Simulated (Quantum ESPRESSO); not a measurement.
The system is ZnS (Wurtzite-2H).

```
CELL_PARAMETERS angstrom
3.81100 0.00000 0.00000
-1.90550 3.30042 0.00000
0.00000 0.00000 6.23400
ATOMIC_POSITIONS crystal
Zn 0.66667 0.33333 0.50000
Zn 0.33333 0.66667 0.00000
S 0.66667 0.33333 0.88500
S 0.33333 0.66667 0.38500
```

Base run:

* Program: Quantum ESPRESSO 7.5
* Functional: PBE
* Potentials or basis: PseudoDojo 0.4.1 SR PBE standard
* Cutoff: 1143 eV
* Density cutoff: 4572 eV
* k mesh: 8 × 8 × 5
* Occupations: fermi-dirac, width 0.05 eV
* Spin: no spin polarisation

Its results: band gap on the k mesh 2.25 eV, direct; largest force 0.321 eV/Å.

Question: The run is repeated on the same cell with these changes: functional from PBE to LDA; potentials or basis from PseudoDojo 0.4.1 SR PBE standard to PseudoDojo 0.4.1 SR LDA standard; cutoff from 1143 eV to 980 eV; density cutoff from 4572 eV to 3918 eV. What comes out?

Answer: Band gap on the k mesh 1.99 eV, direct; largest force 0.295 eV/Å.

Not every run made on this cell is shown here.

Wall time of the runs with 4 atoms in the input: LDA band structure, 3.3 min; PBE band structure, 5.5 min. They ran on one thread of Intel Xeon Platinum 8259CL (Skylake/Cascade Lake). Each time covers all that its run computed. The hosts were shared with other jobs.
